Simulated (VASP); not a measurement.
**Cs2SnBr6: relaxation of cell and atoms with PBEsol**

Crystal: Cs2SnBr6.

```
Cs Sn Br
1.0
     0.00000    5.49314    5.49314
     5.49314    0.00000    5.49314
     5.49314    5.49314    0.00000
Cs Sn Br
2 1 6
Direct
  0.75000 0.75000 0.75000
  0.25000 0.25000 0.25000
  0.00000 0.00000 0.00000
  0.23935 0.23935 0.76065
  0.76065 0.76065 0.23935
  0.76065 0.23935 0.23935
  0.23935 0.76065 0.23935
  0.23935 0.76065 0.76065
  0.76065 0.23935 0.76065
```

The cell is a database's computed one.

```json
{
 "Program": "VASP 6.6.1",
 "Task": "relaxation of cell and atoms",
 "Functional": "PBEsol",
 "Potentials or basis": "VASP PAW PBE potentials, release 64 (Cs_sv, Sn_d, Br)",
 "Cutoff": "600 eV",
 "k mesh": "4 × 4 × 4",
 "Occupations": "gaussian, width 0.03 eV",
 "Spin": "no spin polarisation",
 "Further INCAR settings": "ALGO = Normal; EDIFF = 1e-06; IBRION = 2; EDIFFG = -0.01; NSW = 90; ISIF = 3"
}
```

```yaml
Relaxed_volume: 35.15 Å³/atom
Relaxed_cell: a = 7.648 Å, b = 7.648 Å, c = 7.648 Å, α = 60.00°, β = 60.00°, γ = 60.00°
Space_group_after_relaxing_to_0.05_Å: Fm-3m (No. 225)
Energy_gained_by_relaxing: 2.5 meV/atom
Ionic_steps: 9
Pressure_after_relaxing: 0.0 GPa
Band_gap_on_the_k_mesh: 1.27 eV, direct
```

Forces in eV/Å, atoms in the order of the input:
```
Cs   0.000  0.000  0.000
Cs   0.000  0.000  0.000
Sn   0.000  0.000  0.000
Br   0.000  0.000  0.002
Br   0.000  0.000 -0.002
Br   0.002  0.000  0.000
Br   0.000  0.002  0.000
Br  -0.002  0.000  0.000
Br   0.000 -0.002  0.000
```

Step by step:
| step | energy change (eV) | largest force (eV/Å) | pressure (GPa) | volume (Å³) |
| --- | --- | --- | --- | --- |
| 1 | 0.0000 | 0.0161 | -0.48 | 331.51 |
| 2 | -0.0087 | 0.1045 | -0.07 | 326.27 |
| 3 | -0.0088 | 0.1200 | 0.00 | 325.63 |
| 4 | -0.0127 | 0.1034 | -0.01 | 324.04 |
| 5 | -0.0205 | 0.0546 | 0.02 | 319.31 |
| 6 | -0.0175 | 0.0442 | 0.12 | 309.99 |
| 7 | -0.0224 | 0.0186 | 0.06 | 315.74 |
| 8 | -0.0222 | 0.0228 | -0.09 | 317.25 |
| 9 | -0.0225 | 0.0024 | 0.00 | 316.32 |

Final structure:
```
Cs Sn Br
1.0
     0.00000    5.40797    5.40797
     5.40797    0.00000    5.40797
     5.40797    5.40797    0.00000
Cs Sn Br
2 1 6
Direct
  0.75000 0.75000 0.75000
  0.25000 0.25000 0.25000
  0.00000 0.00000 0.00000
  0.24257 0.24257 0.75743
  0.75743 0.75743 0.24257
  0.75743 0.24257 0.24257
  0.24257 0.75743 0.24257
  0.24257 0.75743 0.75743
  0.75743 0.24257 0.75743
```

Levels at points of the mesh, in eV from the valence-band top:
| k point | band 33 | band 34 | band 35 | band 36 | band 37 | band 38 | band 39 | band 40 | band 41 | band 42 |
| --- | --- | --- | --- | --- | --- | --- | --- | --- | --- | --- |
| (0.00, 0.00, 0.00) | -0.40 | -0.40 | 0.00 | 0.00 | 0.00 | 1.27 | 4.99 | 5.11 | 5.11 | 5.11 |
| (0.50, 0.00, 0.00) | -0.44 | -0.44 | -0.30 | -0.26 | -0.26 | 2.21 | 4.80 | 6.27 | 6.34 | 6.34 |
| (0.50, 0.50, 0.00) | -0.77 | -0.66 | -0.66 | -0.66 | -0.03 | 2.49 | 5.93 | 5.93 | 6.28 | 6.79 |

It took 7.5 min on 4 MPI ranks on Intel(R) Xeon(R) Platinum 8259CL CPU @ 2.50GHz (Skylake/Cascade Lake) (shared host), peak memory 0.74 GiB a rank.

Caveat: the PAW data sets were made with another functional, which shifts forces and pressure a little; spin-orbit coupling is left out, which moves the levels of the heavy elements. A k mesh can miss the band edges.
